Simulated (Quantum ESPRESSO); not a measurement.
# SrFeO3 (Pm-3m) in Quantum ESPRESSO: further runs

The runs below take SrFeO3 through phonons, with PBEsol.

Everything below comes from runs of Quantum ESPRESSO 7.5. Logs are shortened: lines on timing, memory, paths and dates and some standing lists are left out, and cuts for length are marked.

### 1 Starting point

The structure is cubic, space group Pm-3m (No. 221). The conventional cell has a = 3.829 Å, b = 3.829 Å, c = 3.829 Å, α = 90.00°, β = 90.00°, γ = 90.00°. Around Sr (site symmetry m-3m) lie 12 O at 2.71 Å. Fe (site symmetry m-3m) is surrounded by 6 O at 1.91 Å. O (site symmetry 4/mmm) has 2 Fe at 1.91 Å as nearest neighbours.

The cell is a database's computed one.

### 2 Phonons, PBEsol, collinear spin, ferromagnetic start

Contents of pw.in:

```
&CONTROL
  calculation = 'scf'
  prefix = 'pwscf'
  outdir = './tmp'
  pseudo_dir = './pseudo'
  tprnfor = .true.
  tstress = .true.
  disk_io = 'low'
/
&SYSTEM
  ibrav = 0
  nat = 5
  ntyp = 3
  ecutwfc = 56
  ecutrho = 448
  nbnd = 34
  occupations = 'smearing'
  smearing = 'gaussian'
  degauss = 0.01999163
  nspin = 2
  starting_magnetization(1) = 0
  starting_magnetization(2) = 0.1875
  starting_magnetization(3) = 0
/
&ELECTRONS
  conv_thr = 1d-09
  electron_maxstep = 120
  mixing_beta = 0.3
/
ATOMIC_SPECIES
Sr    87.6200 sr_pbesol_v1.uspp.F.UPF
Fe    55.8450 fe_pbesol_v1.5.uspp.F.UPF
O     15.9990 o_pbesol_v1.2.uspp.F.UPF
CELL_PARAMETERS angstrom
   3.8288137933    0.0000000000    0.0000000000
   0.0000000000    3.8288137933    0.0000000000
   0.0000000000    0.0000000000    3.8288137933
ATOMIC_POSITIONS crystal
Sr     0.0000000000    0.0000000000    0.0000000000
Fe     0.5000000000    0.5000000000    0.5000000000
O      0.5000000000    0.5000000000    0.0000000000
O      0.5000000000    0.0000000000    0.5000000000
O      0.0000000000    0.5000000000    0.5000000000
K_POINTS automatic
7 7 7 0 0 0
```

Contents of relax.in:

```
&CONTROL
  calculation = 'vc-relax'
  prefix = 'pwscf'
  outdir = './tmp'
  pseudo_dir = './pseudo'
  tprnfor = .true.
  tstress = .true.
  disk_io = 'low'
  nstep = 40
  forc_conv_thr = 0.0001
  etot_conv_thr = 1d-06
/
&SYSTEM
  ibrav = 0
  nat = 5
  ntyp = 3
  ecutwfc = 56
  ecutrho = 448
  nbnd = 34
  occupations = 'smearing'
  smearing = 'gaussian'
  degauss = 0.01999163
  nspin = 2
  starting_magnetization(1) = 0
  starting_magnetization(2) = 0.1875
  starting_magnetization(3) = 0
/
&ELECTRONS
  conv_thr = 1d-09
  electron_maxstep = 120
  mixing_beta = 0.3
/
&IONS
  ion_dynamics = 'bfgs'
/
&CELL
  cell_dynamics = 'bfgs'
  press = 0
  press_conv_thr = 0.2
/
ATOMIC_SPECIES
Sr    87.6200 sr_pbesol_v1.uspp.F.UPF
Fe    55.8450 fe_pbesol_v1.5.uspp.F.UPF
O     15.9990 o_pbesol_v1.2.uspp.F.UPF
CELL_PARAMETERS angstrom
   3.8288137933    0.0000000000    0.0000000000
   0.0000000000    3.8288137933    0.0000000000
   0.0000000000    0.0000000000    3.8288137933
ATOMIC_POSITIONS crystal
Sr     0.0000000000    0.0000000000    0.0000000000
Fe     0.5000000000    0.5000000000    0.5000000000
O      0.5000000000    0.5000000000    0.0000000000
O      0.5000000000    0.0000000000    0.5000000000
O      0.0000000000    0.5000000000    0.5000000000
K_POINTS automatic
7 7 7 0 0 0
```

Contents of scf2.in:

```
&CONTROL
  calculation = 'scf'
  prefix = 'pwscf'
  outdir = './tmp'
  pseudo_dir = './pseudo'
  tprnfor = .true.
  tstress = .true.
  disk_io = 'low'
/
&SYSTEM
  ibrav = 0
  nat = 5
  ntyp = 3
  ecutwfc = 56
  ecutrho = 448
  nbnd = 34
  occupations = 'smearing'
  smearing = 'gaussian'
  degauss = 0.01999163
  nspin = 2
  starting_magnetization(1) = 0
  starting_magnetization(2) = 0.1875
  starting_magnetization(3) = 0
/
&ELECTRONS
  conv_thr = 1d-13
  electron_maxstep = 120
  mixing_beta = 0.3
  startingpot = 'file'
  startingwfc = 'file'
/
ATOMIC_SPECIES
Sr    87.6200 sr_pbesol_v1.uspp.F.UPF
Fe    55.8450 fe_pbesol_v1.5.uspp.F.UPF
O     15.9990 o_pbesol_v1.2.uspp.F.UPF
CELL_PARAMETERS angstrom
   3.7855098292    0.0000000000    0.0000000000
   0.0000000000    3.7855098292    0.0000000000
   0.0000000000    0.0000000000    3.7855098292
ATOMIC_POSITIONS crystal
Sr     0.0000000000    0.0000000000    0.0000000000
Fe     0.5000000000    0.5000000000    0.5000000000
O      0.5000000000    0.5000000000    0.0000000000
O      0.5000000000    0.0000000000    0.5000000000
O      0.0000000000    0.5000000000    0.5000000000
K_POINTS automatic
7 7 7 0 0 0
```

Contents of ph.in:

```
phonons of SrFeO3
&INPUTPH
  prefix = 'pwscf'
  outdir = './tmp'
  tr2_ph = 1d-18
  fildyn = 'dyn'
  niter_ph = 90
  alpha_mix(1) = 0.4
/
0.0000000000 0.0000000000 0.0000000000
```

Contents of dynmat.in:

```
&INPUT
  fildyn = 'dyn'
  asr = 'crystal'
  filout = 'dynmat.disp'
  fileig = 'dynmat.eig'
/
```

Potentials or basis: GBRV 1.5 PBEsol.

Run with:

```sh
$ OMP_NUM_THREADS=1 mpirun -n 4 pw.x -nk 4 -in pw.in > pw.out
$ OMP_NUM_THREADS=1 mpirun -n 4 pw.x -nk 4 -in relax.in > relax.out
$ OMP_NUM_THREADS=1 mpirun -n 4 pw.x -nk 4 -in scf2.in > scf2.out
$ OMP_NUM_THREADS=1 mpirun -n 4 ph.x -nk 4 -in ph.in > ph.out
$ OMP_NUM_THREADS=1 mpirun -n 1 dynmat.x -in dynmat.in > dynmat.out
```

pw.out:

```text
This program is part of the open-source Quantum ESPRESSO suite
     for quantum simulation of materials; please cite
         "P. Giannozzi et al., J. Phys.:Condens. Matter 21 395502 (2009);
         "P. Giannozzi et al., J. Phys.:Condens. Matter 29 465901 (2017);
         "P. Giannozzi et al., J. Chem. Phys. 152 154105 (2020);
     in publications or presentations arising from this work. More details at

     Message from routine setup:
     using ibrav=0 with symmetry is DISCOURAGED, use correct ibrav instead

     K-points division:     npool     =       4
     Subspace diagonalization in iterative solution of the eigenvalue problem:
     a serial algorithm will be used

     G-vector sticks info
     --------------------
     sticks:   dense  smooth     PW     G-vecs:    dense   smooth      PW
     Sum        1877     941    277                60941    21559    3407

     Using Slab Decomposition

     bravais-lattice index     =            0
     lattice parameter (alat)  =       7.2354  a.u.
     unit-cell volume          =     378.7820 (a.u.)^3
     number of atoms/cell      =            5
     number of atomic types    =            3
     number of electrons       =        44.00
     number of Kohn-Sham states=           34
     kinetic-energy cutoff     =      56.0000  Ry
     charge density cutoff     =     448.0000  Ry
     scf convergence threshold =      1.0E-09
     mixing beta               =       0.3000
     number of iterations used =            8  plain     mixing
     Exchange-correlation= SLA  PW   PSX  PSC
                           (   1   4  10   8   0   0   0)

     celldm(1)=   7.235409  celldm(2)=   0.000000  celldm(3)=   0.000000
     celldm(4)=   0.000000  celldm(5)=   0.000000  celldm(6)=   0.000000

     crystal axes: (cart. coord. in units of alat)
               a(1) = (   1.000000   0.000000   0.000000 )
               a(2) = (   0.000000   1.000000   0.000000 )
               a(3) = (   0.000000   0.000000   1.000000 )

     reciprocal axes: (cart. coord. in units 2 pi/alat)
               b(1) = (  1.000000  0.000000  0.000000 )
               b(2) = (  0.000000  1.000000  0.000000 )
               b(3) = (  0.000000  0.000000  1.000000 )

     PseudoPot. # 1 for Sr read from file:
     sr_pbesol_v1.uspp.F.UPF
     Pseudo is Ultrasoft + core correction, Zval = 10.0
     Generated by new atomic code, or converted to UPF format
     Using radial grid of  883 points,  6 beta functions with:
                l(1) =   0
                l(2) =   0
                l(3) =   1
                l(4) =   1
                l(5) =   2
                l(6) =   2
     Q(r) pseudized with  6 coefficients,  rinner =    1.400   1.400   1.400
                                                       1.400   1.400

     PseudoPot. # 2 for Fe read from file:
     fe_pbesol_v1.5.uspp.F.UPF
     Pseudo is Ultrasoft + core correction, Zval = 16.0
     Generated by new atomic code, or converted to UPF format
     Using radial grid of  861 points,  6 beta functions with:
                l(1) =   0
                l(2) =   0
                l(3) =   1
                l(4) =   1
                l(5) =   2
                l(6) =   2
     Q(r) pseudized with  8 coefficients,  rinner =    1.000   1.000   1.000
                                                       1.000   1.000

     PseudoPot. # 3 for O  read from file:
     o_pbesol_v1.2.uspp.F.UPF
     Pseudo is Ultrasoft + core correction, Zval =  6.0
     Generated by new atomic code, or converted to UPF format
     Using radial grid of  737 points,  5 beta functions with:
                l(1) =   0
                l(2) =   0
                l(3) =   1
                l(4) =   1
                l(5) =   2
     Q(r) pseudized with  8 coefficients,  rinner =    0.900   0.900   0.900
                                                       0.900   0.900

     atomic species   valence    mass     pseudopotential
     Sr               10.00    87.62000     Sr( 1.00)
     Fe               16.00    55.84500     Fe( 1.00)
     O                 6.00    15.99900     O ( 1.00)

     Starting magnetic structure
     atomic species   magnetization
     Sr              0.000
     Fe              0.188
     O               0.000

     48 Sym. Ops., with inversion, found

   Cartesian axes

     site n.     atom                  positions (alat units)
         1        Sr     tau(   1) = (   0.0000000   0.0000000   0.0000000  )
         2        Fe     tau(   2) = (   0.5000000   0.5000000   0.5000000  )
         3        O      tau(   3) = (   0.5000000   0.5000000   0.0000000  )
         4        O      tau(   4) = (   0.5000000   0.0000000   0.5000000  )
         5        O      tau(   5) = (   0.0000000   0.5000000   0.5000000  )

     number of k points=    20  Gaussian smearing, width (Ry)=  0.0200
                       cart. coord. in units 2pi/alat
        k(    1) = (   0.0000000   0.0000000   0.0000000), wk =   0.0029155
        k(    2) = (   0.0000000   0.0000000   0.1428571), wk =   0.0174927
        k(    3) = (   0.0000000   0.0000000   0.2857143), wk =   0.0174927
        k(    4) = (   0.0000000   0.0000000   0.4285714), wk =   0.0174927
        k(    5) = (   0.0000000   0.1428571   0.1428571), wk =   0.0349854
        k(    6) = (   0.0000000   0.1428571   0.2857143), wk =   0.0699708
[... 12 lines left out ...]
        k(   19) = (   0.2857143   0.4285714   0.4285714), wk =   0.0699708
        k(   20) = (   0.4285714   0.4285714   0.4285714), wk =   0.0233236

     Dense  grid:    60941 G-vectors     FFT dimensions: (  50,  50,  50)

     Smooth grid:    21559 G-vectors     FFT dimensions: (  36,  36,  36)

     Check: negative core charge=   -0.000014
     Generating pointlists ...
     new r_m :   0.2917 (alat units)  2.1104 (a.u.) for type    1
     new r_m :   0.2063 (alat units)  1.4923 (a.u.) for type    2
     new r_m :   0.2063 (alat units)  1.4923 (a.u.) for type    3

     Initial potential from superposition of free atoms

     starting charge      42.9692, renormalised to      44.0000

     negative rho (up, down):  3.227E-02 3.228E-02
     Starting wfcs are   38 randomized atomic wfcs

     Self-consistent Calculation

     iteration #  1     ecut=    56.00 Ry     beta= 0.30
     Davidson diagonalization with overlap
     ethr =  1.00E-02,  avg # of iterations =  3.9

     negative rho (up, down):  3.200E-02 3.199E-02

     total energy              =    -416.99113621 Ry
     estimated scf accuracy    <       1.11157684 Ry

     total magnetization       =     3.52 Bohr mag/cell
     absolute magnetization    =     3.57 Bohr mag/cell

     iteration #  2     ecut=    56.00 Ry     beta= 0.30
     Davidson diagonalization with overlap
     ethr =  2.53E-03,  avg # of iterations =  2.0

     negative rho (up, down):  3.200E-02 3.198E-02
[... 133 lines left out ...]
     total energy              =    -417.27412592 Ry
     estimated scf accuracy    <          2.5E-09 Ry

     total magnetization       =     3.51 Bohr mag/cell
     absolute magnetization    =     3.58 Bohr mag/cell

     iteration # 14     ecut=    56.00 Ry     beta= 0.30
     Davidson diagonalization with overlap
     ethr =  5.80E-12,  avg # of iterations =  2.2

     negative rho (up, down):  3.279E-02 3.273E-02

     Magnetic moment per site  (integrated on atomic sphere of radius R)
     atom   1 (R=0.292)  charge=  7.5299  magn=  0.0096
     atom   2 (R=0.206)  charge= 12.8514  magn=  2.7095
     atom   3 (R=0.206)  charge=  5.2413  magn=  0.1563
     atom   4 (R=0.206)  charge=  5.2413  magn=  0.1563
     atom   5 (R=0.206)  charge=  5.2413  magn=  0.1563

     End of self-consistent calculation

 ------ SPIN UP ------------

          k = 0.0000 0.0000 0.0000 (  2721 PWs)   bands (ev):

   -79.1199 -45.2325 -45.2325 -45.2325 -21.9339  -7.8589  -6.3254  -6.3254
    -3.9828  -3.9828  -3.9828   6.2089   6.2089   6.2089   7.2009   7.2009
     7.2009   8.6267   8.6267   8.8599   8.8599   8.8599   9.6269   9.6269
     9.6269  15.8593  15.8593  16.8732  18.6167  18.6167  18.6167  21.5315
    27.3295  27.3295

          k = 0.0000 0.0000 0.1429 (  2669 PWs)   bands (ev):

   -79.1199 -45.2328 -45.2325 -45.2325 -21.9276  -7.8496  -6.4022  -6.3167
    -3.9684  -3.9684  -3.8511   5.6920   6.1824   6.1824   7.0148   7.0148
     7.2059   8.3869   8.6146   8.6931   8.9793   8.9793   9.6444   9.6444
    10.0949  16.2123  16.2289  17.3563  18.6470  18.9040  18.9040  21.8378
    27.0597  27.2734

          k = 0.0000 0.0000 0.2857 (  2701 PWs)   bands (ev):
[... 129 lines left out ...]
   -79.1201 -45.2336 -45.2336 -45.2331 -21.8593  -6.8849  -6.6361  -6.4978
    -4.1649  -4.0335  -3.9226   4.0185   4.4014   4.9593   5.1520   5.5789
     5.5794   9.3415   9.4105   9.5581   9.7204   9.7366   9.9643  12.3990
    13.3844  18.1044  18.3888  18.4300  19.6448  20.5362  21.8273  24.0583
    24.4770  25.3402

          k = 0.4286 0.4286 0.4286 (  2665 PWs)   bands (ev):

   -79.1201 -45.2336 -45.2336 -45.2336 -21.8506  -6.6432  -6.4855  -6.4855
    -4.2626  -4.2626  -4.1568   3.8373   4.4059   4.4059   5.3328   5.4208
     5.4208   9.7021   9.7485   9.7485   9.9087   9.9087  10.0033  13.3768
    13.3768  17.7280  17.7894  17.7894  20.3923  20.3923  21.3892  24.7561
    25.1200  25.1200

 ------ SPIN DOWN ----------

          k = 0.0000 0.0000 0.0000 (  2721 PWs)   bands (ev):

   -75.4489 -41.6757 -41.6757 -41.6757 -21.9235  -7.5689  -5.9848  -5.9848
    -3.9675  -3.9675  -3.9675   6.4441   6.4441   6.4441   9.2450   9.2450
     9.2450   9.9123   9.9123   9.9123  10.2686  10.2686  10.2686  11.5474
    11.5474  15.9483  15.9483  17.0580  18.7802  18.7802  18.7802  22.4671
    27.6267  27.6267

          k = 0.0000 0.0000 0.1429 (  2669 PWs)   bands (ev):

   -75.4489 -41.6762 -41.6757 -41.6757 -21.9173  -7.5647  -6.0766  -5.9758
    -3.9533  -3.9533  -3.8199   6.1669   6.4476   6.4476   8.8155   8.8155
     9.0505   9.2860   9.6984   9.6984  10.2806  10.8623  10.8623  11.5504
    12.1757  16.3016  16.3343  17.5495  18.7855  19.0554  19.0554  22.7440
    27.3656  27.5710

          k = 0.0000 0.0000 0.2857 (  2701 PWs)   bands (ev):
[... 129 lines left out ...]
   -75.4491 -41.6777 -41.6777 -41.6768 -21.8501  -6.6068  -6.3577  -6.1933
    -4.1419  -3.9876  -3.8780   4.4073   5.6591   5.9999   6.1776   6.7426
     6.7511   9.8559   9.9014  10.3627  12.0800  12.0992  12.1682  14.3502
    15.2736  18.1866  18.4972  18.5415  19.7394  20.5921  21.9414  24.3309
    24.7132  25.6690

          k = 0.4286 0.4286 0.4286 (  2665 PWs)   bands (ev):

   -75.4491 -41.6776 -41.6776 -41.6776 -21.8415  -6.3557  -6.1868  -6.1868
    -4.2350  -4.2350  -4.1215   4.1082   5.6663   5.6663   6.4398   6.5612
     6.5612  10.3219  10.3219  10.4229  12.2414  12.2590  12.2590  15.2640
    15.2640  17.8182  17.8824  17.8824  20.4393  20.4393  21.4621  25.0183
    25.3545  25.3545

     the Fermi energy is    10.8670 ev

!    total energy              =    -417.27412593 Ry
     estimated scf accuracy    <          2.9E-10 Ry
     smearing contrib. (-TS)   =      -0.00433175 Ry
     internal energy E=F+TS    =    -417.26979417 Ry

     The total energy is F=E-TS. E is the sum of the following terms:
     one-electron contribution =    -202.69220707 Ry
     hartree contribution      =     125.55431044 Ry
     xc contribution           =     -68.70082459 Ry
     ewald contribution        =    -271.43107296 Ry

     total magnetization       =     3.51 Bohr mag/cell
     absolute magnetization    =     3.58 Bohr mag/cell

     convergence has been achieved in  14 iterations

     negative rho (up, down):  3.279E-02 3.273E-02

     Forces acting on atoms (cartesian axes, Ry/au):

     atom    1 type  1   force =     0.00000000    0.00000000    0.00000000
     atom    2 type  2   force =     0.00000000    0.00000000    0.00000000
     atom    3 type  3   force =     0.00000000    0.00000000    0.00000000
     atom    4 type  3   force =     0.00000000    0.00000000    0.00000000
     atom    5 type  3   force =     0.00000000    0.00000000    0.00000000

     Total force =     0.000000     Total SCF correction =     0.000000

     Computing stress (Cartesian axis) and pressure

     negative rho (up, down):  3.279E-02 3.273E-02
          total   stress  (Ry/bohr**3)                   (kbar)     P=      -49.09
  -0.00033374   0.00000000   0.00000000          -49.09        0.00        0.00
   0.00000000  -0.00033374   0.00000000            0.00      -49.09        0.00
   0.00000000   0.00000000  -0.00033374            0.00        0.00      -49.09

=------------------------------------------------------------------------------=
   JOB DONE.
=------------------------------------------------------------------------------=
```

Wall time 21 min (4 MPI ranks of Arm Neoverse V1, shared host); peak memory 1.1 GiB.

What came out:

```yaml
Free_energy: -5677.3319 eV
Relaxed_volume: 10.85 Å³/atom
Relaxed_cell: a = 3.786 Å, b = 3.786 Å, c = 3.786 Å, α = 90.00°, β = 90.00°, γ = 90.00°
Space_group_after_relaxing_to_0.05_Å: Pm-3m (No. 221)
Pressure_after_relaxing: 0.0 GPa
Band_gap_on_the_k_mesh: none (metal or under the smearing width)
Net_moment: 3.35 μB per cell
Absolute_moment: 3.43 μB per cell
Site_moments: Sr +0.01; Fe +2.57; O +0.15 μB
Valence_electrons_inside_the_program's_atomic_spheres: Sr 7.53; Fe 12.85; O 5.24
Highest_phonon_frequency_at_Γ: 542 cm⁻¹
```

Step by step:
```
step  energy change (eV)  largest force (eV/Å)  pressure (GPa)  volume (Å³)
   1              0.0000                0.0000           -4.91        56.13
   2             -0.0277                0.0000           -1.38        54.74
   3             -0.0298                0.0000            0.10        54.21
   4             -0.0298                0.0000            0.00        54.25
```

Final structure:
```
CELL_PARAMETERS angstrom
3.78551 0.00000 0.00000
0.00000 3.78551 0.00000
0.00000 0.00000 3.78551
ATOMIC_POSITIONS crystal
Sr 0.00000 0.00000 0.00000
Fe 0.50000 0.50000 0.50000
O 0.50000 0.50000 0.00000
O 0.50000 0.00000 0.50000
O 0.00000 0.50000 0.50000
```

Phonon frequencies in cm⁻¹ (negative: imaginary):
| q point | frequencies |
| --- | --- |
| (0.000, 0.000, 0.000) | -6 -6 -6 166 166 166 279 279 279 279 279 279 542 542 542 |

Optical modes at Γ, degenerate ones joined:
```tsv
cm⁻¹	components	symmetry	active in
166	3	T1u	IR
279	3	T1u	IR
279	3	T2u	silent
542	3	T1u	IR
```

Caveat: the mesh is thin for the phonons of a metal; a cell with one magnetic atom can't hold antiferromagnetic order, which such compounds often take; semilocal functionals often make such compounds metallic where correlation or magnetic order opens a gap, which also shifts bond lengths.

(Continued in part 2 of 2.)
